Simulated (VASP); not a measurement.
# MgPd (Pm-3m) in VASP: further runs, part 2 of 2

VASP 6.6.1.

### Step 5. Single point, PBE

INCAR

```
SYSTEM = MgPd
PREC     = Accurate       ! precision mode
ENCUT    = 340            ! plane-wave cutoff, eV
EDIFF    = 1E-6           ! SCF threshold, eV
ISMEAR   = 1              ! smearing method
SIGMA    = 0.1            ! smearing width, eV
LREAL    = .FALSE.        ! projectors in reciprocal space
LASPH    = .TRUE.         ! aspherical terms in the spheres
NELM     = 100            ! most SCF steps
ALGO     = Normal         ! electronic algorithm
ISIF     = 2              ! what is computed and relaxed
LWAVE    = .FALSE.        ! write WAVECAR
LCHARG   = .FALSE.        ! write CHGCAR
GGA      = PE             ! functional
ADDGRID  = .FALSE.
```

KPOINTS

```
Automatic mesh
0
G
  11 11 11
  0 0 0
```

POSCAR

```
MgPd
1.0
    3.1600000000      0.0000000000      0.0000000000
    0.0000000000      3.1600000000      0.0000000000
    0.0000000000      0.0000000000      3.1600000000
Pd Mg
1 1
Direct
    0.5000000000      0.5000000000      0.5000000000
    0.0000000000      0.0000000000      0.0000000000
```

On the command line:

```bash
$ cat potpaw_PBE.64/Pd/POTCAR potpaw_PBE.64/Mg/POTCAR > POTCAR
$ mpirun -np 1 vasp_std > vasp.out
```

Run time: 10 s. Hardware: 1 thread of Intel Xeon Platinum 8488C (Sapphire Rapids), shared host; peak memory 0.12 GiB.

These settings aren't checked as converged: the numbers below hold their error.

Results:

```yaml
Free_energy: -8.1658 eV
Pressure: 2.2 GPa
Band_gap_on_the_k_mesh: none (metal or under the smearing width)
```

### Step 6. Single point, PBE

INCAR: that of step 5 with these lines changed.

```diff
@@ -2,3 +2,3 @@
 PREC     = Accurate       ! precision mode
-ENCUT    = 340            ! plane-wave cutoff, eV
+ENCUT    = 650            ! plane-wave cutoff, eV
 EDIFF    = 1E-6           ! SCF threshold, eV
```

KPOINTS

```
Automatic mesh
0
G
  8 8 8
  0 0 0
```

POSCAR is that of step 5.

Potentials or basis: VASP PAW PBE potentials, release 64 (Pd, Mg).

On the command line:

```bash
$ cat potpaw_PBE.64/Pd/POTCAR potpaw_PBE.64/Mg/POTCAR > POTCAR
$ mpirun -np 1 vasp_std > vasp.out
```

OUTCAR:

```text
SYSTEM = MgPd
   PREC = Accurate
   ENCUT = 650
   EDIFF = 1E-6
   ISMEAR = 1
   LREAL = .FALSE.
   LASPH = .TRUE.
   NELM = 100
   ISIF = 2
   GGA = PE

 Found     35 irreducible k-points:

 Following reciprocal coordinates:
            Coordinates               Weight
  0.000000  0.000000  0.000000      1.000000
  0.125000  0.000000  0.000000      6.000000
  0.250000  0.000000  0.000000      6.000000
  0.375000  0.000000  0.000000      6.000000
  0.500000  0.000000  0.000000      3.000000
  0.125000  0.125000  0.000000     12.000000
   k-points           NKPTS =     35   k-points in BZ     NKDIM =     35   number of bands    NBANDS=     10
   number of dos      NEDOS =    301   number of ions     NIONS =      2
   total plane-waves  NPLWV =  21952
   dimension x,y,z NGX =    28 NGY =   28 NGZ =   28
   dimension x,y,z NGXF=    56 NGYF=   56 NGZF=   56
   ions per type =               1   1
   NGX,Y,Z   is equivalent  to a cutoff of  14.73, 14.73, 14.73 a.u.
   NGXF,Y,Z  is equivalent  to a cutoff of  29.46, 29.46, 29.46 a.u.
 SYSTEM =  MgPd
   PREC   = accura    normal or accurate (medium, high low for compatibility)
   ISTART =      0    job   : 0-new  1-cont  2-samecut
   ICHARG =      2    charge: 1-file 2-atom 10-const
   ISPIN  =      1    spin polarized calculation?
   LNONCOLLINEAR =      F non collinear calculations
   LSORBIT =      F    spin-orbit coupling
   LASPH  =      T    aspherical Exc in radial PAW
[... 69 lines left out ...]
      9      13.8593      0.00000
     10      16.6114      0.00000
[... 53 lines left out ...]
 k-point     6 :       0.1250    0.1250    0.0000
  band No.  band energies     occupation
      1      -0.3072      2.00000
      2       2.9111      2.00000
      3       2.9813      2.00000
      4       4.5015      2.00000
      5       4.6396      2.00000
      6       4.6661      2.00000
      7      12.0934      0.00000
      8      12.6270      0.00000
      9      14.5650      0.00000
     10      16.9568      0.00000

 [... further k-points ...]

------------------------ aborting loop because EDIFF is reached ----------------------------------------

  FORCE on cell =-STRESS in cart. coord.  units (eV):
  Direction    XX          YY          ZZ          XY          YZ          ZX
  --------------------------------------------------------------------------------------
  -------------------------------------------------------------------------------------
  Total        0.5173469      0.5173469      0.5173469      0.0000000      0.0000000      0.0000000
  in kB       26.2682549     26.2682549     26.2682549      0.0000000      0.0000000      0.0000000
  external PRESSURE =      26.2682549 kB  Pullay stress =       0.0000000 kB

 VOLUME and BASIS-vectors are now :
 -----------------------------------------------------------------------------
  energy-cutoff  :      650.00
  volume of cell :       31.55
      direct lattice vectors                 reciprocal lattice vectors
     3.160000000  0.000000000  0.000000000     0.316455696  0.000000000  0.000000000
     0.000000000  3.160000000  0.000000000     0.000000000  0.316455696  0.000000000
     0.000000000  0.000000000  3.160000000     0.000000000  0.000000000  0.316455696

 POSITION                                       TOTAL-FORCE (eV/Angst)
 -----------------------------------------------------------------------------------
      1.58000      1.58000      1.58000         0.000000      0.000000      0.000000
      0.00000      0.00000      0.00000         0.000000      0.000000      0.000000
 -----------------------------------------------------------------------------------
    total drift:                                0.000000      0.000000      0.000000

  FREE ENERGIE OF THE ION-ELECTRON SYSTEM (eV)
  ---------------------------------------------------
  free  energy   TOTEN  =        -8.1627898506 eV

  energy  without entropy=       -8.1636073712  energy(sigma->0) =       -8.16306236
```

OSZICAR:

```text
N       E                     dE             d eps       ncg     rms          rms(c)
DAV:   1     0.519523590467E+02    0.51952E+02   -0.67603E+03   732   0.129E+03
DAV:   2    -0.721060126086E+01   -0.59163E+02   -0.55259E+02   734   0.198E+02
DAV:   3    -0.836638543773E+01   -0.11558E+01   -0.11505E+01   828   0.296E+01
DAV:   4    -0.837178335726E+01   -0.53979E-02   -0.53970E-02   782   0.217E+00
DAV:   5    -0.837185595757E+01   -0.72600E-04   -0.72599E-04   792   0.269E-01    0.429E+00
DAV:   6    -0.822507740598E+01    0.14678E+00   -0.18642E+00   740   0.118E+01    0.135E+00
DAV:   7    -0.817674900434E+01    0.48328E-01   -0.23514E-01   740   0.429E+00    0.921E-01
DAV:   8    -0.816303361048E+01    0.13715E-01   -0.11556E-02   732   0.973E-01    0.101E-01
DAV:   9    -0.816279796495E+01    0.23565E-03   -0.12556E-03   762   0.317E-01    0.585E-02
DAV:  10    -0.816278993538E+01    0.80296E-05   -0.15220E-05   738   0.400E-02    0.238E-03
DAV:  11    -0.816278985057E+01    0.84808E-07   -0.45511E-07   444   0.690E-03
   1 F= -.81627899E+01 E0= -.81630624E+01  d E =0.817521E-03
```

It took 14 s on 1 thread of Intel Xeon Platinum 8488C (Sapphire Rapids), shared host; peak memory 0.16 GiB.

The run converged, but some of its settings lie outside the range that counts as converged, so its numbers aren't taken as properties of the crystal.

Results:

| Property | Result |
| --- | --- |
| Free energy | -8.1628 eV |
| Pressure | 2.6 GPa |
| Band gap on the k mesh | none (metal or under the smearing width) |
